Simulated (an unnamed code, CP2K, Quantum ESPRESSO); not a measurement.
# WS2: 3 runs at one level of theory

```xyz
6
Lattice="3.1800 0.0000 0.0000 -1.5900 2.7540 0.0000 0.0000 0.0000 12.5000" Properties=species:S:1:pos:R:3 pbc="T T T"
W     1.5900    0.9180    9.3750
W     0.0000    1.8360    3.1250
S     1.5900    0.9180    4.6875
S     0.0000    1.8360   10.9375
S     1.5900    0.9180    1.5625
S     0.0000    1.8360    7.8125
```

Alike in all runs: task band structure; functional LDA; k mesh 10 × 10 × 3; occupations fermi-dirac, width 0.05 eV; no spin polarisation; no spin-orbit coupling. LDA stands for any of its common fits. Pressure is positive in compression and, in plane waves, holds the error of the finite cutoff. Gaps are the smaller of the mesh's and the band path's.

| program and potentials | plane-wave cutoff (eV) | notes | band gap (eV) | pressure (GPa) | largest force (eV/Å) |
| --- | --- | --- | --- | --- | --- |
| CP2K, GTH_POTENTIALS W GTH-PADE-q14, S GTH-PADE-q6; TZVP-MOLOPT-PBE-GTH basis | - | atomic basis | 0.83 | -15.19 | 0.625 |
| Quantum ESPRESSO, GBRV 1.5 LDA | 612 | - | 0.97 | -5.92 | 0.310 |
| unnamed code, all-electron LAPW, scalar-relativistic | - | - | 0.97 | -5.58 | 0.356 |

Force on atom 6 (S), eV/Å:

```json
{"program and potentials": "CP2K, GTH_POTENTIALS W GTH-PADE-q14, S GTH-PADE-q6; TZVP-MOLOPT-PBE-GTH basis", "x": "0.000", "y": "0.000", "z": "-0.625"}
{"program and potentials": "Quantum ESPRESSO, GBRV 1.5 LDA", "x": "0.000", "y": "0.000", "z": "0.310"}
{"program and potentials": "unnamed code, all-electron LAPW, scalar-relativistic", "x": "0.000", "y": "0.000", "z": "0.356"}
```

The band gap spans 0.83 (CP2K, GTH_POTENTIALS W GTH-PADE-q14, S GTH-PADE-q6; TZVP-MOLOPT-PBE-GTH basis) to 0.97 eV (Quantum ESPRESSO, GBRV 1.5 LDA), with all-electron results at 0.97. The pressure spans -15.19 (CP2K, GTH_POTENTIALS W GTH-PADE-q14, S GTH-PADE-q6; TZVP-MOLOPT-PBE-GTH basis) to -5.58 GPa (unnamed code, all-electron LAPW, scalar-relativistic), with all-electron results at -5.58. The paths' points differ, which is worth about 0.01 eV. Rows in atomic bases carry the error of their basis and grid, which can be large.

The functional is the same throughout but for its coding, so the spread measures potentials, basis and numerics; runs on potential files found faulty are left out.

The GBRV and all-electron runs agree on the gap and closely on the pressure, and both pull the sulfur of atom 6 towards its own tungsten plane. CP2K reverses that force, a qualitative disagreement that the column of largest forces hides: it would lengthen the W–S bonds where the other two shorten them. The pseudised core or the orbital basis may be responsible, and these rows cannot separate the two.

The negative pressure in every run means that the cell is stretched for LDA, as expected from the functional's tendency to overbind. The gap is sensitive to such structural errors because the band edges of bulk WS2 mix tungsten d with sulfur p states, and the valence states at the zone centre also respond to coupling between layers. Even the all-electron gap of 0.97 eV lies below the measured indirect gap, chiefly because the Kohn–Sham gap of a local functional lacks the derivative discontinuity. Agreement between the two closest runs therefore supports the numerical treatment of LDA, not its prediction of the quasiparticle gap.

Wall times with 6 atoms in the input: LDA band structure in the unnamed code, 31 s on 4 threads of Arm Neoverse V2. The hosts were shared with other jobs. The unnamed code was a development build. Quantum ESPRESSO was version 7.5.
